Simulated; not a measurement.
Calculated Rb-87 NMR of the central transition for Rb3H5Pt

Cell: a computed structure from the Materials Project (it need not be an observed phase).

```cif
data_Rb3H5Pt
_symmetry_space_group_name_H-M 'P4/mbm'
_symmetry_Int_Tables_number 127
_cell_length_a 7.7341
_cell_length_b 7.7341
_cell_length_c 5.9553
_cell_angle_alpha 90.000
_cell_angle_beta 90.000
_cell_angle_gamma 90.000
loop_
_atom_site_label
_atom_site_type_symbol
_atom_site_symmetry_multiplicity
_atom_site_Wyckoff_symbol
_atom_site_fract_x
_atom_site_fract_y
_atom_site_fract_z
Rb1 Rb 2 a 0.5000 0.5000 0.0000
Rb3 Rb 4 h 0.1838 0.6838 0.5000
H7 H 2 b 0.5000 0.5000 0.5000
H9 H 8 k 0.6080 0.1080 0.8068
Pt Pt 2 d 0.5000 0.0000 0.0000
```

One atom of each set is listed.

The numbers come from a DFT calculation (PBE, plane waves and PAW, scalar-relativistic, 420 eV cutoff, Γ-centred 4×4×5 k-points, Fermi–Dirac smearing 0.05 eV).

Rb-87 has I = 3/2 and Q = 133.5 mb (Pyykkö 2018); at 9.4 T its Larmor frequency is ν₀ = 131.4 MHz. Only the quadrupole interaction is simulated: positions count from each site's isotropic chemical shift, and J coupling is left out, as are shift anisotropy and dipolar coupling, which fast spinning averages.

Simulated pattern of one Rb site (fast magic-angle spinning, Gaussian broadening 0.9 kHz):

(offset (kHz), height): (-33.00, 0), (-31.56, 5), (-30.12, 9), (-28.68, 9), (-27.24, 9), (-25.80, 10), (-24.36, 14), (-22.92, 33), (-21.48, 39), (-20.05, 45), (-18.61, 65), (-17.17, 99), (-15.73, 74), (-14.29, 67), (-12.85, 66), (-11.41, 69), (-9.97, 81), (-8.53, 100), (-7.09, 73), (-5.65, 61), (-4.22, 53), (-2.78, 48), (-1.34, 17), (0.10, 0)

Task: Which |C_Q| and η does the pattern imply?

Result: The pattern spans 30.1 kHz before broadening and its centre of gravity is at -13.0 kHz, which fixes P_Q; the places of the horns and steps fix η. That gives P_Q = 8.26 MHz, |C_Q| = 8.05 MHz and η = 0.40, the values that the calculation gives site Rb3 (8 H at 2.83–2.96 Å). The other sites have |C_Q| = 5.71 MHz. The sign of C_Q can't be read from the pattern.

Without spin–orbit coupling (the program notes it for Rb) the gradients can shift by some per cent, and by up to a factor of two, as the program warns.

The run took 31 s of wall time (31 s of CPU time) and 0.81 GiB at its peak, on 1 thread of Intel Xeon Platinum 8375C CPU @ 2.90GHz (Ice Lake) (x86_64; 48 cores open to the job, memory cap 2.5 GiB, no GPU), a shared host with a load of 0.5 a core.
